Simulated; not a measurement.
# Compressing Sn$_{2}$Pt: a fit and a missing row

Sn$_{2}$Pt, Fm-3m, a = 6.480 Å. The structure is a COD entry; whether it is the stable form wasn't checked. The program: r2SCAN, PAW, 500 eV, Γ-centred 12×12×12 mesh on 3 atoms, Gaussian smearing 0.10 eV; no spin polarisation. Symmetry fixes shape and atoms, so the cell is only scaled; pressure is positive in compression.

| V (Å³/atom) | P (GPa) |
| --- | --- |
| 19.957 | ? |
| 20.638 | 12.65 |
| 21.318 | 7.61 |
| 21.998 | 3.44 |
| 22.679 | -0.01 |
| 23.359 | -2.89 |
| 24.040 | -5.31 |
| 24.947 | -7.85 |

Q: Take V0 = 22.679 Å³/atom, count pressures from its P0 = -0.01 GPa, fit the third-order Birch–Murnaghan form to the other rows, and predict the missing pressure.

A: With the Eulerian strain f = ½[(V0/V)^(2/3) − 1] and y = (P − P0)/[3f(1 + 2f)^(5/2)], the form is the line y = B0 + 1.5 B0 (B0′ − 4) f. Rows (f, y): 0.03244, 111.2; 0.02106, 108.8; 0.01027, 106.4; -0.00975, 103.4; -0.01905, 102.2; -0.03078, 99.5. Means f = 0.0006983, y = 105.25; Σ(Δf)² = 0.003004, ΣΔfΔy = 0.5327; the slope is their ratio. y = 105.1 + 177.3 f GPa, so B0 = 105.1 GPa and B0′ = 4 + 2 × (177.3)/(3 × 105.1) = 5.12. At V = 19.957, f = 0.04449, y = 112.99 and P = 18.65 GPa. The run gave 18.75 GPa, so the fit is 0.10 GPa too low, a small miss on the scale of the series.

Spin–orbit coupling is left out, which can shift energies with elements as heavy as these.

Wall-clock times with 3 atoms in the input, where recorded: r2SCAN single point (7 runs), 15 to 21 s each on one thread of virtual AMD Turin (Zen 5); r2SCAN cell relaxation, 86 s on one thread of Arm Neoverse V2. The times give a sense of scale, and aren't a controlled comparison. The hosts were shared, so the times are rough. The program was a development build.
